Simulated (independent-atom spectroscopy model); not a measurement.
# Ion backscattering of CaGaSi

Material: CaGaSi, density 3.554 g/cm³ (from a DFT-relaxed cell). Calculated for a thin film: kinematic factor at the mean atomic weight, Rutherford cross section in the laboratory frame with L'Ecuyer screening, area = atoms × cross section. Energy loss, isotope splitting and nuclear resonances are left out, resolution is ideal, and atoms about as light as the ion give no peak.

Conditions: 1 MeV ⁴He ions, scattering angle 150°.

```tsv
energy (keV)	assignment	relative intensity	kinematic factor	cross section (b/sr)
585	Si	19.9	0.5852	1.12
688	Ca	41.3	0.6879	2.33
807	Ga	100.0	0.8069	5.63
```

**Question.** How do the shares of the listed intensity compare with the atomic fractions?

**Answer.** Ga: 62.0 % of the intensity, 33.3 % of the atoms; Ca: 25.6 % of the intensity, 33.3 % of the atoms; Si: 12.4 % of the intensity, 33.3 % of the atoms. The Rutherford cross section grows roughly as Z².
